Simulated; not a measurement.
# Si: the change of energy above lowest point with volume scale

Free energy against uniform scaling of the volume at fixed shape and fractions; periodic cell, basis, potentials, k mesh and filling as listed. The results are calculated, by an electronic-structure code.

The cell before it is scaled or strained (space group P6/mmm, No. 191):
```
cell vectors (Å)
   2.5270     0.0000     0.0000
  -1.2635     2.1884     0.0000
   0.0000     0.0000     2.3730
atoms (fractions of the cell vectors)
Si  0.00000  0.00000  0.00000
```

Settings of every row: functional PBE; dispersion none; potentials all-electron LAPW; k mesh 13x13x12; k shift 0x0x0; occupations fermi dirac; smearing width 0.15 eV; spin none.

Limits: coarse k mesh, up to 40 meV an atom off; minimum outside the range.

```
row  volume scale  V (Å³/atom)  energy above lowest point (meV/atom)
  1          0.92       12.073                                 282.7
  2          0.96       12.598                                     ?
  3             1       13.123                                  90.4
  4          1.04       13.648                                  34.8
  5          1.08       14.173                                     0
```

Question: what energy above lowest point should row 2 give?

Worked fit of energy above lowest point. Take u = (V_r/V)^(2/3) − 1 with V_r = 13.386 Å³ an atom, which is twice the finite (Eulerian) strain; such expansions in the strain, on which the Birch-Murnaghan equation of state is built, carry the rest volume and the bulk modulus. The shown rows have u = 0.07125, 0.01332, -0.01284, -0.03737. Least squares give energy above lowest point = 59.66 + 2123.6 × u + 14128 × u² meV/atom; a straight line predicts inner rows, each left out in turn, worse (root mean square 25 against 0.16 meV/atom). The rows lie off it by 0.0, -0.1, 0.1, 0.0. The withheld row has u = 0.04128, so the fit gives 59.66 + 2123.6 × (0.04128) + 14128 × (0.04128)² = 171.4 meV/atom.

The calculation gave 171.2 meV/atom. The fit lies 0.2 meV/atom (0.071 % of the column's range) above it; its largest miss of a shown row is 0.1 meV/atom.

Time and hardware: 5 timed runs behind this took 3.6 to 3.7 s of wall time each (median 3.7 s), on one thread of Arm Neoverse V1. The hosts were shared, so the times are rough. The program was a development build.
